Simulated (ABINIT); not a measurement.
# ZrS2 (P-3m1) in ABINIT: notebook, part 2 of 2

ABINIT 10.8.3 (patched build). Earlier steps stand in the parts before.

## Step 3: Single point, PBE

File run.abi:

```
# Pseudopotentials
pp_dirpath "./"
pseudos "Zr.GGA_PBE-JTH.xml, S.GGA_PBE-JTH.xml"

# Structure
acell 3.6913825498 3.6913825498 6.04107701 Angstrom
rprim
     1.0000000000     0.0000000000     0.0000000000
    -0.5000000000     0.8660254038     0.0000000000
     0.0000000000     0.0000000000     1.0000000000
ntypat 2
znucl 40 16
natom 3
typat 1 2 2
xred
     0.0000000000     0.0000000000     0.0000000000
     0.3333333333     0.6666666667     0.2379099700
     0.6666666667     0.3333333333     0.7620900300

# Plane-wave basis
ecut 20.0
pawecutdg 40.0

# k points
kptopt 1
ngkpt 6 6 4
nshiftk 1
shiftk 0.0 0.0 0.0

# Exchange and correlation
ixc 11

# Bands and occupations
nband 16
occopt 3
tsmear 0.00183747

# SCF cycle
nstep 100
tolvrs 1.0e-9

# Output
iomode 3
prtwf 0
prteig 0
prtebands 0
enunit 1
prtden 1
prtvha 1
prtvclmb 1
prtpot 1
```

Potentials or basis: JTH PAW PBE v2.0.

Command:

```console
> abinit run.abi > log 2>&1
```

run.abo:

```text
.Version 10.8.3 of ABINIT
 Symmetries : space group P-3 m 1 (#164); Bravais hP (primitive hexag.)
================================================================================
 Values of the parameters that define the memory need of the present run
     intxc =       0    ionmov =       0      iscf =      17    lmnmax =      18
     lnmax =       6     mgfft =      48  mpssoang =       3    mqgrid =    3251
     natom =       3  nloc_mem =       2    nspden =       1   nspinor =       1
    nsppol =       1      nsym =      12    n1xccc =       1    ntypat =       2
    occopt =       3   xclevel =       2
       mpw =        2066          nfft =       43200          nkpt =          24
 PAW method is used; the additional fine FFT grid is defined by:
   mgfftf=        72    nfftf =    115200
================================================================================
================================================================================

--------------------------------------------------------------------------------
------------- Echo of variables that govern the present computation ------------
--------------------------------------------------------------------------------
 -outvars: echo values of preprocessed input variables --------
            acell      6.9757020451E+00  6.9757020451E+00  1.1415981054E+01 Bohr
              amu      9.12240000E+01  3.20660000E+01
             ecut      2.00000000E+01 Hartree
           enunit           1
              ixc          11
         kptrlatt        6    0    0      0    6    0      0    0    4
          kptrlen      4.18542123E+01
            natom           3
            nband          16
            ngfft          30      30      48
          ngfftdg          40      40      72
             nkpt          24
            nstep         100
             nsym          12
           ntypat           2
           occopt           3
        pawecutdg      4.00000000E+01 Hartree
         pawxcdev           0
        prtebands           0
           prteig           0
           prtpot           1
         prtvclmb           1
           prtvha           1
            prtwf           0
            rprim      1.0000000000E+00  0.0000000000E+00  0.0000000000E+00
                      -5.0000000000E-01  8.6602540380E-01  0.0000000000E+00
                       0.0000000000E+00  0.0000000000E+00  1.0000000000E+00
          spgroup         164
           tolvrs      1.00000000E-09
           tsmear      1.83747000E-03 Hartree
            typat      1  2  2
           useylm           1
           xangst      0.0000000000E+00  0.0000000000E+00  0.0000000000E+00
                       2.8185639222E-17  2.1312207088E+00  1.4372324502E+00
                       1.8456912749E+00  1.0656103544E+00  4.6038445598E+00
            xcart      0.0000000000E+00  0.0000000000E+00  0.0000000000E+00
                       5.3263138814E-17  4.0274234536E+00  2.7159757102E+00
                       3.4878510225E+00  2.0137117268E+00  8.7000053442E+00
             xred      0.0000000000E+00  0.0000000000E+00  0.0000000000E+00
                       3.3333333333E-01  6.6666666667E-01  2.3790997000E-01
                       6.6666666667E-01  3.3333333333E-01  7.6209003000E-01
            znucl       40.00000   16.00000

================================================================================

 chkinp: Checking input parameters for consistency.

================================================================================
== DATASET  1 ==================================================================

--- !DatasetInfo
iteration_state: {dtset: 1, }
dimensions: {natom: 3, nkpt: 24, mband: 16, nsppol: 1, nspinor: 1, nspden: 1, mpw: 2066, }
cutoff_energies: {ecut:  20.0, pawecutdg:  40.0, }
[... 102 lines left out ...]
...

 Integrated electronic density in atomic spheres:
 ------------------------------------------------
 Atom  Sphere_radius  Integrated_density
    1        2.22030          8.91024361
    2        1.90380          3.59573916
    3        1.90380          3.59573916

================================================================================

 ----iterations are completed or convergence reached----

 Mean square residual over all n,k,spin=   85.438E-08; max=  16.616E-05
 reduced coordinates (array xred) for    3 atoms
       0.000000000000      0.000000000000      0.000000000000
       0.333333333333      0.666666666667      0.237909970000
       0.666666666667      0.333333333333      0.762090030000
 rms dE/dt=  2.6090E-03; max dE/dt=  5.5346E-03; dE/dt below (all hartree)
    1       0.000000000000      0.000000000000      0.000000000000
    2       0.000000000000     -0.000000000000     -0.005534554321
    3       0.000000000000     -0.000000000000      0.005534554321

 cartesian coordinates (angstrom) at end:
    1      0.00000000000000     0.00000000000000     0.00000000000000
    2      0.00000000000000     2.13122070884721     1.43723245021679
    3      1.84569127490000     1.06561035442361     4.60384455978321

 cartesian forces (hartree/bohr) at end:
    1      0.00000000000000    -0.00000000000000    -0.00000000000000
    2      0.00000000000000     0.00000000000000     0.00048480759509
    3     -0.00000000000000     0.00000000000000    -0.00048480759509
 frms,max,avg= 2.2854049E-04 4.8480760E-04   0.000E+00  0.000E+00  0.000E+00 h/b

 cartesian forces (eV/Angstrom) at end:
    1      0.00000000000000    -0.00000000000000    -0.00000000000000
    2      0.00000000000000     0.00000000000000     0.02492980888467
    3     -0.00000000000000     0.00000000000000    -0.02492980888467
 frms,max,avg= 1.1752025E-02 2.4929809E-02   0.000E+00  0.000E+00  0.000E+00 e/A
 length scales=  6.975702045077  6.975702045077 11.415981054418 bohr
              =  3.691382549800  3.691382549800  6.041077010000 angstroms
 Fermi (or HOMO) energy (eV) =   5.71099   Average Vxc (eV)=  -9.45801
 Eigenvalues (   eV  ) for nkpt=  24  k points:
 kpt#   1, nband= 16, wtk=  0.00694, kpt=  0.0000  0.0000  0.0000 (reduced coord)
 -43.80661  -21.86039  -21.71131  -21.71131   -7.37001   -5.97429    1.00442    2.43641
   2.43641    5.11433    5.11433    5.15617    6.79083    6.79083    7.62900   10.19617
 prteigrs : prtvol=0 or 1, do not print more k-points.

--- !EnergyTerms
iteration_state     : {dtset: 1, }
comment             : Components of total free energy in Hartree
kinetic             :  2.09652739395054E+01
hartree             :  1.84078847536699E+01
xc                  : -1.41639984871984E+01
Ewald energy        : -4.66085508302588E+01
psp_core            :  1.10097014887455E+00
local_psp           : -6.31289720286024E+01
PAW spherical_terms :  1.50980756129363E+01
internal            : -6.83293168910735E+01
'-kT*entropy'       : -8.22168590106604E-08
total_energy        : -6.83293169732904E+01
total_energy_eV     : -1.85933543608427E+03
...

--- !EnergyTermsDC
iteration_state     : {dtset: 1, }
comment             : '"Double-counting" decomposition of free energy'
band_energy         : -7.66895281424934E+00
Ewald energy        : -4.66085508302588E+01
psp_core            :  1.10097014887455E+00
xc_dc               : -1.73106652560526E+01
PAW spherical_terms :  2.15788790412496E+00
internal            : -6.83293108475612E+01
'-kT*entropy'       : -8.22168590106604E-08
total_energy_dc     : -6.83293109297781E+01
total_energy_dc_eV  : -1.85933527163192E+03
...

--- !EnergyTermsWithPAWCore
iteration_state     : {dtset: 1, }
comment             : 'Components of total free energy, including PAW core contributions'
Total energy        : -4.39736323940803E+03
Total energy DC     : -4.39736323336452E+03
Total energy (eV)   : -1.19658349571410E+05
Total energy DC (eV): -1.19658349406958E+05
...

 Cartesian components of stress tensor (hartree/bohr^3)
  sigma(1 1)= -3.01657826E-06  sigma(3 2)=  0.00000000E+00
  sigma(2 2)= -3.01657834E-06  sigma(3 1)=  0.00000000E+00
  sigma(3 3)= -3.34028461E-05  sigma(2 1)=  0.00000000E+00

-Cartesian components of stress tensor (GPa)         [Pressure=  3.8675E-01 GPa]
- sigma(1 1)= -8.87507964E-02  sigma(3 2)=  0.00000000E+00
- sigma(2 2)= -8.87507988E-02  sigma(3 1)=  0.00000000E+00
- sigma(3 3)= -9.82745661E-01  sigma(2 1)=  0.00000000E+00

== END DATASET(S) ==============================================================
================================================================================

 -outvars: echo values of variables after computation  --------
            acell      6.9757020451E+00  6.9757020451E+00  1.1415981054E+01 Bohr
           etotal     -6.8329310930E+01
            fcart      1.5440138961E-28 -2.6743105156E-28 -1.8070036208E-20
                       1.5440138961E-28  8.9143683853E-29  4.8480759509E-04
                      -3.0880277922E-28  1.7828736771E-28 -4.8480759509E-04
            rprim      1.0000000000E+00  0.0000000000E+00  0.0000000000E+00
                      -5.0000000000E-01  8.6602540380E-01  0.0000000000E+00
                       0.0000000000E+00  0.0000000000E+00  1.0000000000E+00
           strten     -3.0165782554E-06 -3.0165783375E-06 -3.3402846076E-05
                       0.0000000000E+00  0.0000000000E+00  0.0000000000E+00
           xangst      0.0000000000E+00  0.0000000000E+00  0.0000000000E+00
                       2.8185639222E-17  2.1312207088E+00  1.4372324502E+00
                       1.8456912749E+00  1.0656103544E+00  4.6038445598E+00
             xred      0.0000000000E+00  0.0000000000E+00  0.0000000000E+00
                       3.3333333333E-01  6.6666666667E-01  2.3790997000E-01
                       6.6666666667E-01  3.3333333333E-01  7.6209003000E-01
 Calculation completed.
```

Results:

```
Free energy                                           : -1859.3353 eV
Pressure                                              : 0.4 GPa
Largest force                                         : 0.025 eV/Å
Band gap on the k mesh                                : 1.07 eV, indirect (least direct gap 1.63 eV)
Valence electrons inside the program's atomic spheres : Zr 8.91; S 3.60
```

Forces in eV/Å, atoms in the order of the input:
```
Zr   0.000  0.000  0.000
S    0.000  0.000  0.025
S    0.000  0.000 -0.025
```

Levels at points of the mesh, in eV from the valence-band top:
| k point | band 8 | band 9 | band 10 | band 11 | band 12 | band 13 | band 14 | band 15 | band 16 |
| --- | --- | --- | --- | --- | --- | --- | --- | --- | --- |
| (0.00, 0.00, 0.00) | -2.72 | -2.72 | -0.04 | -0.04 | 0.00 | 1.63 | 1.63 | 2.47 | 5.04 |
| (0.50, 0.00, 0.00) | -2.51 | -2.40 | -2.30 | -1.60 | -1.12 | 1.24 | 3.29 | 3.55 | 5.74 |
| (0.00, 0.00, 0.50) | -2.69 | -2.69 | -1.52 | -0.14 | -0.14 | 1.61 | 1.61 | 2.79 | 5.33 |
| (0.50, 0.00, 0.50) | -3.01 | -2.51 | -2.15 | -0.93 | -0.75 | 1.07 | 3.28 | 3.55 | 5.33 |

Caveat: this functional lacks dispersion, which binds the layers, so the pressure and a relaxed spacing across them are unreliable.

## Step 4: Comparison with measurements

Step 2. A measured gap of ZrS2 is 1.68 eV (indirect; quoted in “Stress-Tuned Optical Transitions in Layered 1T-MX2 (M= Hf, Zr, Sn; X= S, Se) Crystals”, 2022, arxiv:2210.12074); the calculated 1.38 eV misses it by -0.30 eV. Spin-orbit coupling on Zr is left out. The value is that of r2SCAN on a finite k mesh, which can miss the band edges, without temperature or zero-point motion. The cell is a database's relaxed one, not the measured one, which moves gaps too.

Step 3. Against the measured gap of ZrS2, 1.68 eV (indirect; quoted in “Stress-Tuned Optical Transitions in Layered 1T-MX2 (M= Hf, Zr, Sn; X= S, Se) Crystals”, 2022, arxiv:2210.12074), the calculated 1.07 eV is off by -0.61 eV. Spin-orbit coupling on Zr is left out. The value is that of PBE on a finite k mesh, which can miss the band edges, without temperature or zero-point motion. Semilocal functionals fall short of measured gaps as a rule. The cell is a database's relaxed one, not the measured one, which moves gaps too.
